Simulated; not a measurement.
Input file:

```yaml
crystal:
  lattice:
    - [3.9336793024, 0.0027959009, 0.0231715071]
    - [-1.96441833, 3.372198979, -0.0447545366]
    - [0.025047, -0.0414, 4.1912532]
  atoms:
    - { symbol: "Y", position: [0.0007376429, 0.0123369012, 0.00952657] }
    - { symbol: Si, position: [0.3445528411, 0.6717949827, 0.5017657005] }
    - { symbol: Si, position: [0.6547080086, 0.3158651013, 0.4887077295] }
basis:
  ecutwfc: 420
kpoints:
  mp_grid: { grid: [12, 12, 10] }
hamiltonian:
  xc: pbe
scf:
  occupations: { method: gaussian, width: 0.1 }
output:
  forces: true
  stress: true
  eigenvalues: true
```

It can be run as
```bash
dft run input.yaml --threads 1 --pin off --backend cpu --events-out ev --progress --plain --runs-dir out  # memory cap (--max-ram) not shown
```

These are results of an electronic-structure code, DFT PBE, scalar-relativistic, plane waves, PAW, not measurements.

Part of what the program printed, abridged (iterations and final results):

```
SCF iter   1: F=—  HF=-5121.640012 eV  |F-HF|=—  |Δ(HF+E_count)|=         —  Δρ=1.26e-3  dr2=8.07e-4  ethr=1.77e-3  ⟨swp⟩=5.1  Hψ=59192  notcnv=0
SCF iter   2: F=—  HF=-5121.639618 eV  |F-HF|=—  |Δ(HF+E_count)|=   3.94e-4  Δρ=7.99e-4  dr2=3.99e-4  ethr=4.25e-6  ⟨swp⟩=2.1  Hψ=20908  notcnv=0
SCF iter   3: F=—  HF=-5121.639725 eV  |F-HF|=—  |Δ(HF+E_count)|=   1.07e-4  Δρ=4.43e-4  dr2=3.64e-4  ethr=2.10e-6  ⟨swp⟩=2.0  Hψ=14009  notcnv=0
SCF iter   4: F=—  HF=-5121.639623 eV  |F-HF|=—  |Δ(HF+E_count)|=   1.02e-4  Δρ=1.30e-4  dr2=1.78e-5  ethr=1.92e-6  ⟨swp⟩=2.2  Hψ=12522  notcnv=0
SCF iter   5: F=—  HF=-5121.639624 eV  |F-HF|=—  |Δ(HF+E_count)|=   5.48e-7  Δρ=5.08e-5  dr2=1.96e-6  ethr=9.38e-8  ⟨swp⟩=2.5  Hψ=14323  notcnv=0
SCF iter   6: F=—  HF=-5121.639624 eV  |F-HF|=—  |Δ(HF+E_count)|=   5.64e-8  Δρ=1.61e-5  dr2=4.55e-7  ethr=1.03e-8  ⟨swp⟩=2.0  Hψ=13995  notcnv=0
SCF iter   7: F=—  HF=-5121.639624 eV  |F-HF|=—  |Δ(HF+E_count)|=   1.03e-7  Δρ=7.82e-6  dr2=1.03e-7  ethr=2.39e-9  ⟨swp⟩=2.0  Hψ=13145  notcnv=0
SCF iter   8: F=-5121.639624 eV  HF=-5121.639624 eV  |F-HF|=6.89e-9  |Δ(HF+E_count)|=   2.78e-8  Δρ=2.59e-6  dr2=9.19e-9  ethr=5.26e-10  ⟨swp⟩=4.6  Hψ=33566  notcnv=0
SCF 1 converged in 8 iterations: F = -5121.639624 eV  dr2 = 9.19e-9
SCF converged after 8 iterations
Free energy (F): -5121.639624 eV
Harris-Foulkes:  -5121.639624 eV  (|F-HF|=6.89e-9)
Internal energy: -5121.631490 eV  (E = F + TS)
E sigma→0 (E₀):  -5121.635557 eV
Entropy (-TS):   -0.008134 eV (-2.711 meV/atom)
Fermi energy:    11.431346 eV
--- Per-component energies (eV) ---
  E_band       = -61.473979
  E_kinetic    = 393.004646
  E_local      = -593.072223  (includes V_loc(G=0)·N_el)
  E_nonlocal   = 101.905318
  E_hartree    = 196.327097
  E_xc         = -287.496142
  E_vxc        = -297.718290  (∫ρ·V_xc dr)
  E_paw        = -3851.098521  (= ΣΔE_a)
  E_vpaw       = -58.247834  (= ΣTr[D̂ρ^β])
  E_aug_tail   = 0.000015  (compensation charges beyond the density's cutoff)
  E_ewald      = -1081.201680
  E_smearing   = -0.008134  (= −TS)
--- Forces (eV/Å), atoms counted from 1 ---
  atom   1  Y      0.13370982    -0.24615191    -0.56620552
  atom   2  Si    -0.55638650    -1.13441435     0.31561626
  atom   3  Si     0.42267632     1.38056540     0.25059865
--- Stress (GPa, compression-positive) ---
        6.399620      -1.753946      -0.753050
       -1.753946      13.869436       1.077757
       -0.753050       1.077757      -2.698022
  P = ⅓ Tr σ = 5.8570 GPa (58.570 kbar)
--- Band table (eV; the first three rows and the last of 724) ---
  k-point 0: bands = ["-31.2844", "-11.3521", "-11.2487", "-11.2295", "-1.1855", "7.9175", "8.3276", "8.3804", "9.6065", "11.1349", "12.2203", "12.9270", "13.8124", "14.0050"]
  k-point 1: bands = ["-31.2841", "-11.3652", "-11.2478", "-11.2286", "-1.1154", "7.7010", "7.9659", "8.4342", "10.2247", "11.1927", "11.8238", "12.4244", "14.2423", "14.3759"]
  k-point 2: bands = ["-31.2831", "-11.3990", "-11.2454", "-11.2264", "-0.9228", "6.7580", "8.0955", "8.5841", "11.1698", "11.2280", "11.3613", "11.7838", "13.5589", "13.6703"]
  k-point 723: bands = ["-31.2656", "-11.4477", "-11.4108", "-11.2776", "1.1166", "3.2987", "6.8508", "7.9928", "8.1327", "11.0476", "14.0835", "15.2939", "15.3949", "15.6921"]
```

The calculation finished and met its thresholds.

Run time: the PBE single point behind this (3 atoms in its input) needed 30 s of wall time on one thread (processor not recorded). The program was a development build.
